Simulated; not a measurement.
SiH3N(CH3)2 on a (110) slab of Si (Fd-3m (No. 227)), 4 planes, outer planes Si (top) and Si (bottom), its top face closed with H, its bottom face closed with F, 1 a cell of 83.1 Å², relaxed and still whole (its atoms last):

```yaml
crystal:
  lattice:
    - [7.66719, 0.00000, 0.00000]
    - [0.00000, 10.84304, 0.00000]
    - [0.00000, 0.00000, 30.37894]
  atoms:
    - { symbol: Si, position: [0.25000, 0.50000, 0.30700] }
    - { symbol: Si, position: [0.25000, 0.00000, 0.30700] }
    - { symbol: Si, position: [0.75000, 0.50000, 0.30700] }
    - { symbol: Si, position: [0.75000, 0.00000, 0.30700] }
    - { symbol: Si, position: [0.50000, 0.62500, 0.30700] }
    - { symbol: Si, position: [0.50000, 0.12500, 0.30700] }
    - { symbol: Si, position: [0.00000, 0.62500, 0.30700] }
    - { symbol: Si, position: [0.00000, 0.12500, 0.30700] }
    - { symbol: Si, position: [0.50000, 0.75000, 0.37010] }
    - { symbol: Si, position: [0.50000, 0.25000, 0.37010] }
    - { symbol: Si, position: [0.00000, 0.75000, 0.37010] }
    - { symbol: Si, position: [0.00000, 0.25000, 0.37010] }
    - { symbol: Si, position: [0.75000, 0.87500, 0.37010] }
    - { symbol: Si, position: [0.75000, 0.37500, 0.37010] }
    - { symbol: Si, position: [0.25000, 0.87500, 0.37010] }
    - { symbol: Si, position: [0.25000, 0.37500, 0.37010] }
    - { symbol: Si, position: [0.75011, 0.00076, 0.43264] }
    - { symbol: Si, position: [0.74985, 0.50012, 0.43311] }
    - { symbol: Si, position: [0.25003, 0.00019, 0.43302] }
    - { symbol: Si, position: [0.25031, 0.50025, 0.43302] }
    - { symbol: Si, position: [0.00022, 0.12492, 0.43302] }
    - { symbol: Si, position: [0.00017, 0.62443, 0.43296] }
    - { symbol: Si, position: [0.49983, 0.12484, 0.43300] }
    - { symbol: Si, position: [0.50013, 0.62518, 0.43320] }
    - { symbol: Si, position: [0.99981, 0.25034, 0.49599] }
    - { symbol: Si, position: [0.00060, 0.75040, 0.49574] }
    - { symbol: Si, position: [0.49961, 0.25032, 0.49592] }
    - { symbol: Si, position: [0.50047, 0.75139, 0.49614] }
    - { symbol: Si, position: [0.24977, 0.37432, 0.49584] }
    - { symbol: Si, position: [0.25001, 0.87485, 0.49600] }
    - { symbol: Si, position: [0.74971, 0.37413, 0.49598] }
    - { symbol: Si, position: [0.75116, 0.87441, 0.49511] }
    - { symbol: F, position: [0.25003, 0.41362, 0.26353] }
    - { symbol: F, position: [0.24998, 0.91338, 0.26359] }
    - { symbol: F, position: [0.74996, 0.41357, 0.26354] }
    - { symbol: F, position: [0.75004, 0.91382, 0.26347] }
    - { symbol: F, position: [0.50015, 0.71172, 0.26361] }
    - { symbol: F, position: [0.50007, 0.21146, 0.26354] }
    - { symbol: F, position: [0.99984, 0.71157, 0.26357] }
    - { symbol: F, position: [0.99993, 0.21146, 0.26354] }
    - { symbol: H, position: [0.99997, 0.16907, 0.53607] }
    - { symbol: H, position: [0.99891, 0.66975, 0.53598] }
    - { symbol: H, position: [0.49916, 0.16899, 0.53596] }
    - { symbol: H, position: [0.50189, 0.67038, 0.53626] }
    - { symbol: H, position: [0.25000, 0.45553, 0.53596] }
    - { symbol: H, position: [0.24837, 0.95636, 0.53601] }
    - { symbol: H, position: [0.74978, 0.45532, 0.53609] }
    - { symbol: H, position: [0.75456, 0.95920, 0.53425] }
    - { symbol: Si, position: [0.67102, 0.96954, 0.61684] }
    - { symbol: N, position: [0.61414, 0.98207, 0.67180] }
    - { symbol: C, position: [0.74735, 0.00432, 0.70485] }
    - { symbol: C, position: [0.44322, 0.02894, 0.68403] }
    - { symbol: H, position: [0.82618, 0.88654, 0.61406] }
    - { symbol: H, position: [0.71852, 0.08944, 0.59491] }
    - { symbol: H, position: [0.51705, 0.91729, 0.59320] }
    - { symbol: H, position: [0.70957, 0.96183, 0.73645] }
    - { symbol: H, position: [0.87178, 0.96314, 0.69458] }
    - { symbol: H, position: [0.76994, 0.10377, 0.71103] }
    - { symbol: H, position: [0.39968, 0.98662, 0.71518] }
    - { symbol: H, position: [0.44178, 0.13027, 0.68869] }
    - { symbol: H, position: [0.34695, 0.00588, 0.65856] }
```

Method: DFT PBE+D3(BJ), scalar-relativistic, plane waves, PAW. Cutoff 420 eV; k points 2×2×1 on the computed 61-atom cell (Γ-centred); Gaussian smearing, width 0.05 eV; no spin polarisation. The cell repeats along c with a dipole correction in the vacuum.

It binds with 0.24 eV a molecule against the clean slab and the free molecule (no zero-point or thermal terms); its shortest contact is H–H 2.34 Å. Take first-order desorption with no barrier to adsorption, no reaction on the face and an assumed prefactor of 10^13 s⁻¹.

(1) How long does a molecule stay at 473 K?

(2) Where does its peak lie in a desorption experiment heated at 1 K/s?

(3) Is this physisorption or chemisorption?

## Answers

(1) τ = ν⁻¹·exp(E/k_BT) with k_BT = 0.0408 eV: E/k_BT = 5.9, so τ ≈ 4×10^-11 s. At about one hit a site a second (10⁻⁶ mbar) the coverage is near τ × 1 s⁻¹, so a layer needs more than atmospheric pressure.

(2) The peak obeys E/(k_B·T_p²) = (ν/β)·exp(−E/k_BT_p). Solving gives T_p ≈ 90 K (E/k_BT_p = 31.0). An error of 0.1 eV in E moves it by about 37 K, and larger molecules have larger prefactors, which lowers it.

(3) The tightest contact, Si–Si 3.89 Å, is 1.75 times the sum of covalent radii, and deformation and lateral interaction add up to 0.00 eV; under 0.01 e cross the plane between them. This is physisorption.

Wall-clock times, where recorded: PBE+D3(BJ) cell relaxation (2 atoms), 4.2 s on 2 threads; PBE+D3(BJ) single point (3 runs, 13 to 61 atoms), 7.4 to 56 s each on 4 threads; PBE+D3(BJ) relaxation (4 runs, 13 to 61 atoms), 38 s to 24 min each on 4 threads. They ran on AMD EPYC 7R43 (Zen 3) or Arm Neoverse V2. Launch command of the longest: `dft run input.yaml --threads 4 --pin off --max-ram 10240MiB --backend cpu --events-out ev --progress --plain --runs-dir out`. This isn't a like-for-like benchmark. The hosts were shared with other jobs. The program was a development build.
